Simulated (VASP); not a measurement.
Set up this calculation in VASP 6.6.1, as the native input.

```yaml
Task: single point
Functional: PBE
Potentials_or_basis: VASP PAW PBE potentials, release 64 (Ta_pv, S)
Cutoff: 520 eV
k_mesh: 9 × 9 × 3
Occupations: gaussian, width 0.011 eV
Spin: no spin polarisation
Further_INCAR_settings: ALGO = Fast; EDIFF = 1e-06
```

The structure of TaS2 lies in POSCAR:

```
TaS2
1.0
    3.3385202152      0.0000000000      0.0000000000
   -1.6692601076      2.8912433174      0.0000000000
    0.0000000000      0.0000000000     12.5510734900
Ta S
2 4
Direct
    0.0000000000      0.0000000000      0.7500000000
    0.0000000000      0.0000000000      0.2500000000
    0.3333333333      0.6666666667      0.3734672200
    0.6666666667      0.3333333333      0.8734672200
    0.6666666667      0.3333333333      0.6265327800
    0.3333333333      0.6666666667      0.1265327800
```

The cell is a database's computed one.

These files were run (other wordings do the same):

INCAR

```
PREC = Accurate ; ENCUT = 520
EDIFF = 1E-6 ; ISMEAR = 0
SIGMA = 0.011 ; LREAL = False
LASPH = True ; NELM = 80
ALGO = Fast ; ISIF = 2
LWAVE = False ; LCHARG = False
GGA = PE
```

KPOINTS

```
Automatic mesh
0
Gamma
  9 9 3
```

Potentials or basis: VASP PAW PBE potentials, release 64 (Ta_pv, S).

Launch:

```bash
$ cat potpaw_PBE.64/Ta_pv/POTCAR potpaw_PBE.64/S/POTCAR > POTCAR
$ mpirun -np 1 vasp_std > vasp.out
```

Results of the run:

```
Pressure               : 1.4 GPa
Largest force          : 0.210 eV/Å
Band gap on the k mesh : none (metal or under the smearing width)
```

Caveat: this functional lacks dispersion, which binds the layers, so the pressure and a relaxed spacing across them are unreliable.

Wall time 2.2 min on 1 thread of AMD EPYC 7R13 Processor (Zen 3) (shared host), peak memory 0.26 GiB.
